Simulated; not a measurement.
A film clamped to a substrate in ZrO2

Theory: DFT PBE, scalar-relativistic, plane waves, PAW. Settings: plane waves to 420 eV, k-mesh 6×6×4 (Γ-centred), Gaussian smearing 0.05 eV. No spin polarisation. Energies are free energies at this smearing, counted from the undisturbed cell; pressure is positive in compression.

The starting cell (relaxed at this level; this form isn't the usual structure):

```
Zr O
1.0
     3.62107    0.00000    0.00000
     0.00000    3.62107    0.00000
     0.00000    0.00000    5.28246
Zr O
2 4
Direct
  0.00000 0.00000 0.00000
  0.50000 0.50000 0.50000
  0.00000 0.50000 0.19279
  0.00000 0.50000 0.69279
  0.50000 0.00000 0.30721
  0.50000 0.00000 0.80721
```

The cell (6 atoms, V0 = 69.26 Å³) is strained by p along both x and y and by q along z, fractional coordinates fixed. τp = (1/V0) ∂E/∂p = (σxx + σyy)(1 + p)(1 + q) and τq = (1/V0) ∂E/∂q = σzz(1 + p)², with tension positive.

| p | q | ΔE (meV/atom) | τp (GPa) | τq (GPa) |
| --- | --- | --- | --- | --- |
| 0.000 | 0.000 | 0.00 | 0.00 | -0.02 |
| -0.025 | 0.000 | 28.75 | -32.72 | -6.42 |
| 0.025 | 0.000 | 25.67 | 27.62 | 4.96 |
| 0.000 | -0.025 | 9.08 | -5.91 | -10.23 |
| 0.000 | 0.025 | 8.25 | 5.38 | 8.96 |

**Question.** Get the second derivatives of the energy density.

**Answer.** Central differences give A = ∂τp/∂p = 1207 GPa (C11 + C22 + 2 C12), C = ∂τq/∂q = 384 GPa (C33) and the cross term B = ∂τq/∂p = 227 GPa (C13 + C23); ∂τp/∂q = 226 GPa must equal B, and any difference shows higher-order terms. The ions are clamped.

**Question.** A film of this crystal grows with z along the normal on a substrate that imposes p. How does its thickness respond, and what does the misfit cost?

**Answer.** Count p and q from the stress-free cell. A free surface needs τq = 0, so q = −(B/C) p = -0.59 p. The energy density left is (A − B²/C) p²/2 = M p², with the biaxial modulus M = 536 GPa; a misfit of 1 % costs 3.86 meV/atom, against 4.35 meV/atom if the thickness were held.

At p = 0.050 the energies along q are 99.5 (q = -0.050), 89.2 (q = -0.025), 96.9 (q = 0.000), 120.0 (q = 0.025), 156.9 (q = 0.050) meV/atom.

**Question.** Does the linear rule hold at this misfit?

**Answer.** A parabola through the lowest point and its neighbours has its minimum at q = -0.023, 89.2 meV/atom. With the stress left in the starting cell, τp0 and τq0, linear elasticity gives q = −(τq0 + Bp)/C = -0.030 and E = V0(τp0 p + τq0 q + Ap²/2 + Bpq + Cq²/2)/N = 96.6 meV/atom. The two agree within a tenth in energy.

Forces appear on the atoms along this scan, and letting them relax would lower the energy and soften the response.

In-plane stretching makes the clamped tetragonal cell thin along z, but by much less than constant volume would require, so the film dilates. The coupling arises because the Zr–O bonds are inclined to the axes: stretching the plane lengthens them, and contraction along the normal recovers part of that length. This relief is modest, lowering the cost of a 1 % misfit only from 4.35 to 3.86 meV/atom, so most of the energy is in-plane strain that thinning can't remove.

The departures from linearity at p = 0.050 follow from bond anharmonicity. Short-range repulsion stiffens the lattice in compression and fades in tension, as the unequal stresses at p = -0.025 and 0.025 already show. Linear elasticity therefore overestimates both the energy and the thinning, and the thinning proportionally more. For a compressive misfit of the same size it would probably underestimate the cost. Oxygen displacements along z, the characteristic internal distortion of this phase, could also change the ratio B/C, so -0.59 shouldn't be taken as the thickness response of a real film.

Cost: 25 of the runs behind this (PBE single point; inputs of 6 atoms) took 1.1 to 4.1 s of wall time each (median 2.7 s), on 2 threads of Intel Xeon Platinum 8375C (Ice Lake) or Intel Xeon Platinum 8488C (Sapphire Rapids). Launch command: `dft run input.yaml --threads 2 --pin off --max-ram 5120MiB --backend cpu --events-out ev --progress --plain --runs-dir out`. The hosts were shared, and the program was a development build.
